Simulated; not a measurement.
SCF questions for MgO

We look at MgO: a measured crystal structure (space group Fm-3m), with 2 atoms per cell. Source: COD entry 9006466; the sample's temperature and pressure aren't taken into account, and it need not be the stable phase.

```
Mg O
1.0
     0.00000    2.14965    2.14965
     2.14965    0.00000    2.14965
     2.14965    2.14965    0.00000
Mg O
1 1
Direct
  0.00000 0.00000 0.00000
  0.50000 0.50000 0.50000
```

Atoms are numbered from 1 in the order listed.

Computed with DFT, PBE, PAW, plane waves, scalar-relativistic in a development build ahead of 0.2.0.

* Plane-wave cutoff: 420 eV
* k-point mesh: 8×8×8 (Γ-centred)
* Occupations: Fermi–Dirac smearing, 0.05 eV
* Spin: off

The starting density is a sum of atomic densities corrected by a trained network, so it is already close to self-consistency.

Gaps of semilocal functionals run low against measured ones.

Default run: converged in 6 iterations, with a gap of 4.17 eV on the k-mesh. The search for lower states is off, and runs that name a mixer don't switch to direct minimisation.

Task: What happens with linear mixing, β 0.05, no preconditioner (limit 50 iterations)?

Result: Converged in 39 iterations: the same free energy.

Task: Outcome with Broyden, β 0.9, history 8, no preconditioner (limit 50 iterations)?

Result: Converged in 5 iterations: the same free energy.

Task: Change to Fermi–Dirac width 0.0005 eV, no switch to direct minimisation (limit 50 iterations). Does it converge, and to what?

Result: Converged in 6 iterations: free energy unchanged, zero-width estimate unchanged.

Task: Change to Fermi–Dirac width 0.003 eV, no switch to direct minimisation (limit 50 iterations). Does it converge, and to what?

Result: Converged in 6 iterations: free energy unchanged, zero-width estimate unchanged.

Task: Outcome with Gaussian smearing, width 0.5 eV (limit 50 iterations)?

Result: Converged in 6 iterations: free energy unchanged, zero-width estimate unchanged.

Task: Rank these settings by the iterations they needed, fewest first.
A. Broyden, β 0.9, history 8, no preconditioner
B. 1 band beyond the filled ones
C. linear mixing, β 0.05, no preconditioner

Result: A (5), B (6), C (39).

Time and hardware: 7 timed runs behind this (inputs of 2 atoms) needed 0.34 to 0.78 s of wall time each (median 0.36 s), on 2 threads of Arm Neoverse V2. Launch command: `dft run input.yaml --threads 2 --pin off --max-ram 5120MiB --backend cpu --events-out ev --progress --plain --runs-dir out`. The hosts were shared, so the times are rough.
